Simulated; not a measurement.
# ZrSeS: a single-point run

Wanted: a converged single-point run for ZrSeS, and a check of what comes out. The structure is shown as the input types it.

Program: an electronic-structure code. Level of theory: density functional or hybrid calculation with the settings of its input, plane waves (as first typed). These are calculated values, not measurements.

**1. The system as given**

Symmetry: P3m1, No. 156, trigonal system. Conventional cell: a = 3.731 Å, b = 3.731 Å, c = 6.027 Å, α = 90.00°, β = 90.00°, γ = 120.00°. Around Zr (site symmetry 3m) lie 3 S at 2.56 Å and 3 Se at 2.69 Å. Se (site symmetry 3m) is surrounded by 3 Zr at 2.69 Å. Around S (site symmetry 3m) lie 3 Zr at 2.56 Å.

Structure file:

```cif
data_structure
_symmetry_space_group_name_H-M 'P3m1'
_symmetry_Int_Tables_number 156
_cell_length_a 3.7308
_cell_length_b 3.7308
_cell_length_c 6.0270
_cell_angle_alpha 90.000
_cell_angle_beta 90.000
_cell_angle_gamma 120.000
_cell_volume 72.65
loop_
_atom_site_label
_atom_site_type_symbol
_atom_site_symmetry_multiplicity
_atom_site_Wyckoff_symbol
_atom_site_fract_x
_atom_site_fract_y
_atom_site_fract_z
_atom_site_occupancy
Zr1 Zr 1 c 0.66667 0.33333 0.01278 1
Se1 Se 1 b 0.33333 0.66667 0.74409 1
S1 S 1 a 0.00000 0.00000 0.24313 1
```

**2. Running it**

Input file input.yaml:

```yaml
crystal:
  lattice:
    - [3.7307705706, 0.0, 0.0]
    - [-1.8653852853, 3.2309420898, 0.0]
    - [0.0, 0.0, 6.0270398147]
  atoms:
    - { symbol: Zr, position: [0.6666666667, 0.3333333333, 0.0127782268] }
    - { symbol: Se, position: [0.3333333333, 0.6666666667, 0.7440943551] }
    - { symbol: S, position: [0.0, 0.0, 0.2431274281] }
kpoints:
  mp_grid: { grid: [6, 6, 4] }
hamiltonian:
  xc: pbesol
scf:
  occupations: { method: fixed }
  n_extra_bands: 4
  max_iter: 51
output:
  forces: true
  stress: true
  eigenvalues: true
basis:
  ecutrho_ratio: 2
```

On the command line:

```sh
$ dft run input.yaml --threads 4 --pin off --max-ram 4608MiB --backend cpu --events-out ev --progress --plain --runs-dir out
```

**Question.** How will this run end, and is anything wrong with its input?

This run ends as converged, with warnings (cutoff below recommended). Its log warns: «basis.ecutrho_ratio = 2 (ecutrho = 840 eV) is below the records' recommended 1680 eV»

Look at the input: basis.ecutrho_ratio is 2. The grid or cutoff for the density and potential is too coarse for the wavefunction basis: a density holds Fourier components up to twice the waves' wavevector.

To check: delete basis.ecutrho_ratio (the default then holds).

Cost: of two timed runs behind this (inputs of 3 atoms), the shorter needed 3.4 s of wall time and the longer 3.5 s, on 4 threads of AMD EPYC (Zen 3). Of these: PBEsol single point, 3.4 s. The hosts were shared, so the times are rough. The program was a development build.
